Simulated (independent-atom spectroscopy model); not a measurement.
**Microprobe k-ratios of BaMnF₄**

Material: BaMnF₄, density 4.661 g/cm³ (from a cell in the Crystallography Open Database). Simulated microprobe data: single-scattering Monte Carlo (8000 tracks, Dirac elastic cross sections, Joy-Luo stopping), k-ratios against notional pure-element standards, absorption on the way out, no fluorescence or Coster-Kronig feeding. H to Be give no line. Absorption of lines under 1 keV comes from tables that are poor there, so their k-ratios are uncertain by tens of per cent; lines near an edge of the matrix are ill-defined too.

Input settings:

```yaml
task: "epma"
elements: ["Ba", "Mn", "F"]
counts: [1, 1, 4]
density: 4.661   # g/cm^3
beam_energy: 20.0   # keV
take_off_angle: 40   # deg
```

Beam 20 keV at normal incidence, take-off angle 40°.

```csv
line,mass share (%),k-ratio,k / mass fraction,escaping fraction,mean depth (nm)
Ba Lα,51.2,0.464,0.91,0.92,550
Mn Kα,20.5,0.190,0.93,0.88,530
F Kα,28.3,0.114,0.40,0.21,670
```

Run: 0.73 s of CPU time on 1 thread of Intel(R) Xeon(R) Processor @ 2.60GHz (shared host), peak memory 0.87 GiB. The time includes the standards where they had not yet been cached.
